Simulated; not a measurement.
# Migration of F in BaZrO₃

All numbers below come from DFT PBE, scalar-relativistic, plane waves, PAW. (420 eV cutoff, 2×2×2 k-mesh, shifted by half a step, Gaussian smearing of 0.02 eV, no spin polarisation)

In a supercell of 20 host sites with charge -1, interstitial F hops to an equivalent place, moving 1.08 Å between the relaxed ends. Climbing-image nudged elastic band at fixed cell with images 0 (start) to 6 (end), the path measured over all atoms, converged to 0.05 eV/Å; the order of the saddle wasn't checked, and the small cell leaves errors of about a tenth of an eV.

Spin-orbit coupling is left out, which matters for the bands and energies of heavy elements.

Start:

```xyz
21
Lattice="-4.2268 4.2268 4.2268 4.2268 -4.2268 4.2268 4.2268 4.2268 -4.2268" Properties=species:S:1:pos:R:3 pbc="T T T"
Ba    4.2327   -0.1131    0.1148
Ba    0.0059    4.1138   -0.1279
Ba    0.0060    0.1603    4.4668
Ba    0.0060    0.1604   -0.2523
Zr    2.1442    2.1052    2.1071
Zr    2.3256    2.1189   -2.1197
Zr    1.9117   -2.1085    2.1070
Zr   -2.1320    2.1054    2.1070
O     2.3561    0.0322    2.1067
O    -2.3062    4.2182    2.1074
O     2.3188    4.2186    2.1074
O     1.8831    4.2592   -2.1201
O     2.1787    2.1426   -0.0277
O     2.1784    2.1420    4.2419
O    -2.1653    2.1417    4.2422
O     2.0612   -2.0845    4.1988
O     4.2331    2.1624    2.1073
O     4.2329    1.1902   -2.1199
O     4.2345   -2.1437    2.1072
O     0.0063    2.1518    2.1070
F     0.0063   -0.7618    2.1073
```

Atom 21 jumps to (0.762, 0.006, 2.107) Å.

(1) Give the energy along the band and the structure at its top.

Answers

(1)
```
image path (Å) E − E(0) (eV) F x (Å) F y (Å) F z (Å) force on F (eV/Å)
    0      0.00          0.000    0.006   -0.762    2.107               0.00
    1      0.27          0.040    0.149   -0.659    2.107               0.14
    2      0.55          0.095    0.297   -0.546    2.107               0.09
    3      0.82          0.115    0.432   -0.425    2.107               0.00
    4      1.09          0.095    0.551   -0.289    2.107               0.09
    5      1.37          0.040    0.662   -0.139    2.107               0.14
    6      1.64          0.000    0.762    0.006    2.107               0.00
```

Barrier 0.12 eV. Image 3:
```xyz
21
Lattice="-4.2268 4.2268 4.2268 4.2268 -4.2268 4.2268 4.2268 4.2268 -4.2268" Properties=species:S:1:pos:R:3 pbc="T T T"
Ba    4.2936   -0.0608   -0.0066
Ba    0.0668    4.1660   -0.0063
Ba   -0.0840    0.0898    4.4853
Ba   -0.0840    0.0898   -0.2709
Zr    2.1410    2.0482    2.1071
Zr    2.1841    2.0920   -2.1197
Zr    1.9901   -1.9844    2.1071
Zr   -2.1141    2.1202    2.1071
O     2.7307    0.0472    2.1068
O    -2.2604    4.2132    2.1073
O     2.2134    4.2210    2.1073
O     1.9893    4.2363   -2.1199
O     2.1194    2.1141   -0.0063
O     2.1191    2.1137    4.2204
O    -2.1453    2.1517    4.2410
O     2.0812   -2.0748    4.2000
O     4.2465    2.2668    2.1073
O     4.1858    1.5029   -2.1200
O     4.2392   -2.2074    2.1073
O    -0.0033    2.2437    2.1069
F     0.4316   -0.4247    2.1073
```

Cost: 1 run of about 13 core-minutes, on Arm Neoverse V1 (shared hosts).